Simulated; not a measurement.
Crystal: CuCl.

```xyz
4
Lattice="3.9100 0.0000 0.0000 -1.9550 3.3862 0.0000 0.0000 0.0000 6.4200" Properties=species:S:1:pos:R:3 pbc="T T T"
Cu    1.9550    1.1287    3.2100
Cu    0.0000    2.2574    0.0000
Cl    1.9550    1.1287    5.6817
Cl    0.0000    2.2574    2.4717
```

Base run:

- Program: an electronic-structure code
- Functional: PBEsol
- Potentials or basis: all-electron LAPW, scalar-relativistic
- Cutoff: 256 eV (chosen from the basis error)
- Basis error allowed: 0.002 eV/atom
- k mesh: 8 × 8 × 4
- Occupations: fermi-dirac, width 0.05 eV
- Spin: no spin polarisation
- Hubbard terms: Cu d U = 4 eV

Its results: band gap on the k mesh 1.48 eV, direct; pressure -4.7 GPa; largest force 0.074 eV/Å.

Q: The run is repeated on the same cell with these changes: hubbard terms from Cu d U = 4 eV to Cu d U = 2 eV. What comes out?

A: Band gap on the k mesh 0.93 eV, direct; pressure -5.3 GPa; largest force 0.053 eV/Å.

Caveats: U is the effective U less J, on atomic orbitals that reach past the spheres; the density of states is complete only up to the lowest level of the last band computed.

Run times: of two timed runs behind this (inputs of 4 atoms), the shorter took 13 s of wall time and the longer 14 s, on 2 threads of Intel Xeon 6975P-C (Granite Rapids). The hosts were shared with other jobs. The program was a development build.
